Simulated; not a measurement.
Cs2O, DFT, LDA, PAW with the program's default frozen-core files, scalar-relativistic, run on 1 thread of Arm Neoverse V2 on a shared host.

The cell is COD entry 9009127, as deposited and not checked against the literature; nothing was relaxed. The listed cell was then made from it by scaling, straining or moving an atom.

Command: `dft run input.yaml --threads 1 --pin off --max-ram 4096MiB --backend cpu --events-out ev --progress --plain --runs-dir out`

```yaml
crystal:
  lattice:
    - [2.1279991083, 1.228600858, 6.3933]
    - [-2.1279991083, 1.228600858, 6.3933]
    - [0.0, -2.457201716, 6.3933]
  atoms:
    - { symbol: Cs, position: [0.256, 0.256, 0.256] }
    - { symbol: Cs, position: [0.744, 0.744, 0.744] }
    - { symbol: O, position: [0.0, 0.0, 0.0] }
kpoints:
  mp_grid: { grid: [8, 8, 8] }
scf:
  occupations: { method: fermi_dirac, width: 0.03 }
hamiltonian:
  xc: lda
  pseudopotentials: { kind: paw }
output:
  forces: true
  stress: true
  eigenvalues: true
  efg: { contact_densities: true }
```

Task: How large is the problem that the program sets up?

Result: 65 irreducible k-points, 1953 plane waves at Γ, 16 bands.

Task: About how long does it take, and how much memory does it use?

Result: 8.2 s of wall time for 8 SCF iterations, with a peak of 0.43 GiB. Times on shared machines scatter by tens of per cent.

Task: And the same cell and mesh by crystal-made all-electron datasets, asked for forces, stress, eigenvalues, efg, on the same hardware?

Result: 14 s, peak memory 0.6 GiB.
